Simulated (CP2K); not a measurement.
# B2W in CP2K: convergence with k mesh

Crystal: B2W.

```
W B
1.0
     3.02000    0.00000    0.00000
    -1.51000    2.61540    0.00000
     0.00000    0.00000    3.05000
W B
1 2
Direct
  0.95359 0.99997 0.98344
  0.65017 0.32742 0.49216
  0.37622 0.67804 0.51516
```

The cell isn't the ideal one: atoms moved at random, drawn with an rms of 0.1 Å.

| Property | Result |
| --- | --- |
| Program | CP2K 2026.2 |
| Task | single point |
| Functional | PBEsol |
| Potentials or basis | POTENTIAL_UZH W GTH-PBE-q14, B GTH-PBE-q3; DZVP-MOLOPT-PBE-GTH basis |
| Density cutoff | 6123 eV |
| k mesh | 3 × 3 × 3 |
| Occupations | fermi-dirac, width 0.0259 eV |
| Spin | no spin polarisation |

These are the settings of the first run; the series varies k mesh, with any setting tied to it.

Hardware: 1 thread of Arm Neoverse N1, with other jobs on the host.

Task: The values tried are 3 × 3 × 3, 4 × 4 × 3, 5 × 5 × 4, 6 × 6 × 5, 7 × 7 × 6, 9 × 9 × 7, 10 × 10 × 9, 13 × 13 × 11, loosest first. From which on does the energy stay within 1 meV/atom of the tightest run that finished?

Result: From 9 × 9 × 7 on.

```tsv
k mesh	energy less the tightest run, at zero smearing (meV/atom)	pressure (GPa)	largest force (eV/Å)	SCF cycles	CPU time (s)	peak memory (GiB)
3 × 3 × 3	244.51	44.76	2.434	14	120	0.28
4 × 4 × 3	33.62	38.53	3.269	13	120	0.29
5 × 5 × 4	-25.07	36.56	3.535	13	130	0.29
6 × 6 × 5	4.47	36.99	3.647	13	140	0.3
7 × 7 × 6	-7.09	37.02	3.433	13	160	0.3
9 × 9 × 7	-0.87	37.26	3.454	13	220	0.33
10 × 10 × 9	0.94	37.27	3.455	13	280	0.36
13 × 13 × 11	0.00	37.17	3.511	13	450	0.45
```

Not settled before the last step: the pressure (to 0.1 GPa), the largest force (to 0.005 eV/Å). Meshes of other sizes hit other points, so gaps and Fermi surfaces needn't settle smoothly. The tightest run that finished is the yardstick and may itself not be fully converged.

Caveat, for the tightest run too: the potentials were made for another functional, which shifts forces and pressure; the basis of atomic orbitals isn't converged, which shifts pressures, moduli and gaps. The run has no spin-orbit coupling, so splittings on W are missing.
